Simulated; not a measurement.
Runs of the program on NaFeO2. The structure is trigonal, space group R-3m (No. 166). Conventional cell: a = 3.018 Å, b = 3.018 Å, c = 16.011 Å, α = 90.00°, β = 90.00°, γ = 120.00°. Around Fe (site symmetry -3m) lie 6 O at 2.06 Å. Na (site symmetry -3m) has 6 O at 2.35 Å as nearest neighbours. Around O (site symmetry 3m) lie 3 Fe at 2.06 Å and 3 Na at 2.35 Å. The cell is a database's computed one.

```csv
task,level,cutoff (eV),smearing,points for each segment of the path,gap on the mesh (eV),pressure (GPa),moment (μB),largest force (eV/Å)
single point,PBE,420,gaussian 0.028 eV,-,none,5.5,4.91,0.19
single point,PBE,420,gaussian 0.026 eV,-,none,5.5,4.91,0.19
single point,PBE,420,gaussian 0.025 eV,-,none,5.5,4.91,0.19
band structure,r2SCAN,500,fermi-dirac 0.05 eV,14,0.87,0.3,(a),-
single point,PBE,420,gaussian 0.019 eV,-,none,5.5,4.91,0.19
```

Alike in all rows: potentials or basis built-in PAW; spin collinear, ferromagnetic start; cell as given; k mesh 10 × 10 × 10.

**Question.** Fill in the values left out.

**Answer.** (a) 5.00.

Caveats: a cell with one magnetic atom can't hold antiferromagnetic order, which such compounds often take; semilocal functionals often make such compounds metallic where correlation or magnetic order opens a gap, which also shifts bond lengths (some runs); the magnetic or orbital state may not be the lowest (some runs); the PAW data sets come from PBE, with cores solved anew for the run's functional, which leaves a small shift of forces and pressure (some runs).

A gap of «none» marks a metal or a gap under the smearing width.

Wall-clock times with 4 atoms in the input: PBE single point (4 runs), 9.3 to 13 s each; r2SCAN band structure, 42 s. They ran on 2 threads of Intel Xeon Platinum 8259CL (Skylake/Cascade Lake). Launch command: `dft run input.yaml --threads 2 --pin off --max-ram 5632MiB --backend cpu --events-out ev --progress --plain --runs-dir out`. This isn't a like-for-like benchmark. The hosts were shared, so the times are rough. The program was a development build.
